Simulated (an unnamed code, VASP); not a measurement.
## One calculation of EuS, two programs

```xyz
2
Lattice="0.0000 2.9785 2.9785 2.9785 0.0000 2.9785 2.9785 2.9785 0.0000" Properties=species:S:1:pos:R:3 pbc="T T T"
Eu    0.0000    0.0000    0.0000
S     2.9785    2.9785    2.9785
```

Alike in both runs: task single point; functional PBE; k mesh 8 × 8 × 8; occupations gaussian, width 0.021 eV; collinear spin, ferromagnetic start.

|  | VASP | unnamed code |
| --- | --- | --- |
| version | VASP 6.6.1 | unnamed code |
| potentials or method | VASP PAW PBE potentials, release 64 (Eu, S) | unnamed-code PAW |
| plane-wave cutoff (eV) | 520 | 420 |
| valence electrons in the cell | 23 | 23 |

|  | VASP | unnamed code | unnamed code less VASP |
| --- | --- | --- | --- |
| gap on the k mesh at the Fermi level (eV) | none | none | - |
| pressure (GPa) | -2.8 | -2.5 | +0.32 |
| net moment per atom (μB) | 3.49 | 3.49 | 0.000 |
| size of the moment on the site where the two differ most (μB) | 6.59 | 6.76 | +0.171 |

Site moments also hang on the region over which each program counts them. A gap of «none» marks a metal or a gap that the smearing closes. The functional is the same, so the differences come from potentials, cutoffs and numerics.

Caveats: spin-orbit coupling is left out, which moves the levels of the heavy elements; a cell with one magnetic atom can't hold antiferromagnetic order, which such compounds often take; without U or exact exchange the f levels are misplaced, which can close gaps and shift moments and volumes. With open d or f shells a metallic result of PBE can be an artefact of self-interaction; +U or a hybrid may open a gap. The state reached can hang on the start; a lower one may exist.

Cost of the runs:

- unnamed code: 3 s of wall time on 2 threads of an Arm Neoverse V2, started by `dft run input.yaml --threads 2 --pin off --max-ram 5632MiB --backend cpu --events-out ev --progress --plain --runs-dir out`.

Each time is that of a single run on a shared host, so it is rough. A time includes anything else that the run computed. The unnamed code was a development build.
